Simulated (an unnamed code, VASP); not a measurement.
## Two plane-wave programs on GaAs

File INCAR:

```
PREC = Accurate
ENCUT = 520
EDIFF = 1E-7
ISMEAR = 0
SIGMA = 0.1
LREAL = False
LASPH = True
NELM = 100
ALGO = Fast
ISIF = 2
LWAVE = False
LCHARG = False
GGA = PS
NBANDS = 16
```

File KPOINTS:

```
regular mesh
0
Gamma
  16 8 14
```

Contents of POSCAR:

```
GaAs
1.0
    2.6614469293      0.0000000000      0.0000000000
    0.0000000000      5.1940190750      0.0000000000
    0.0000000000      0.0000000000      2.7523941300
Ga As
1 1
Direct
    0.0000000000      0.5000000000      0.5962350918
    0.0000000000      0.0000000000      0.0537649082
```

Input for the unnamed code:

```yaml
crystal:
  lattice:
    - [2.6614469293, 0.0, 0.0]
    - [0.0, 5.194019075, 0.0]
    - [0.0, 0.0, 2.75239413]
  atoms:
    - { symbol: Ga, position: [0.0, 0.5, 0.5962350918] }
    - { symbol: As, position: [0.0, 0.0, 0.0537649082] }
basis:
  ecutwfc: 420
kpoints:
  mp_grid: { grid: [16, 8, 14] }
hamiltonian:
  xc: pbesol
scf:
  occupations: { method: gaussian, width: 0.1 }
output:
  forces: true
  stress: true
  eigenvalues: true
  populations: true
```

Alike in both runs: task single point; functional PBEsol; k mesh 16 × 8 × 14; occupations gaussian, width 0.1 eV; no spin polarisation.

|  | VASP | unnamed code |
| --- | --- | --- |
| version | VASP 6.6.1 | unnamed code |
| potentials or method | VASP PAW PBE potentials, release 64 (Ga_d, As) | scalar-relativistic, plane waves, PAW |
| plane-wave cutoff (eV) | 520 | 420 |
| valence electrons in the cell | 18 | 28 |

|  | VASP | unnamed code | unnamed code less VASP |
| --- | --- | --- | --- |
| gap on the k mesh at the Fermi level (eV) | none | none | - |
| pressure (GPa) | -0.9 | -1.1 | -0.19 |
| largest component of the traceless stress (GPa) | 2.29 | 2.28 | -0.014 |
| rms of the force components (eV/Å) | 0.016 | 0.017 | +0.0004 |

Atom by atom the forces differ by 0.000 eV/Å (rms over components). A gap of «none» marks a metal or a gap that the smearing closes. The two sets of potentials don't hold the same shells in valence.

Caveats: the PAW data sets were made with another functional, which shifts forces and pressure a little (VASP).
